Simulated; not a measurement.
**Convergence of VIr**

```xyz
2
Lattice="2.7470 0.0000 0.0000 0.0000 2.7470 0.0000 0.0000 0.0000 3.6327" Properties=species:S:1:pos:R:3 pbc="T T T"
V     1.3735    1.3735    1.8164
Ir    0.0000    0.0000    0.0000
```

Atom numbers follow the list: V1, Ir2.

The cell is the one relaxed in the Materials Project (mp-1281), not relaxed further here; entries there can be hypothetical.

Spin–orbit coupling is left out, though it moves levels of the heavy atoms by tenths of an eV or more.

Theory: DFT, r2SCAN, PAW with the program's default frozen-core files, scalar-relativistic.

The runs use a Γ-centred 13×13×10 k mesh, Fermi–Dirac smearing of 0.05 eV, cutoff 500 eV, no spin polarisation; the PAW files were made with PBE, and the program remakes their frozen cores for this functional. One setting is then changed at a time.

P includes the program's estimate of the Pulay (finite-basis) term, listed apart; without it the pressure would be far more sensitive to the cutoff.

| PAW cutoff (eV) | free energy less the base's (meV/atom) | P (GPa) | Pulay term in P (GPa) | Vzz Ir2 (10²¹ V/m²) |
| --- | --- | --- | --- | --- |
| 500 (base) | 0.0 | -1.22 | 0.10 | 11.37 |
| 150 | ? | -125.56 | 1169.07 | 10.39 |
| 200 | 8854 | -5.80 | 440.99 | 5.91 |
| 250 | 1450 | 6.89 | 114.07 | 12.98 |
| 300 | 172 | ? | 17.75 | 11.53 |
| 350 | 17.4 | -1.35 | 2.06 | 11.38 |

Question: What belongs in the row "150", column "free energy less the base's (meV/atom)"?

Answer: 36741.

Question: Fill in "P (GPa)" for the row "300".

Answer: -2.33.

Run times: 6 timed runs behind this (inputs of 2 atoms) took 5.1 to 33 s of wall time each (median 8 s), on one thread of Arm Neoverse V1 or Intel Xeon Platinum 8488C (Sapphire Rapids). Launch command: `dft run input.yaml --threads 1 --pin off --max-ram 2048MiB --backend cpu --events-out ev --progress --plain --runs-dir out`. The hosts were shared with other jobs. The program was a development build.
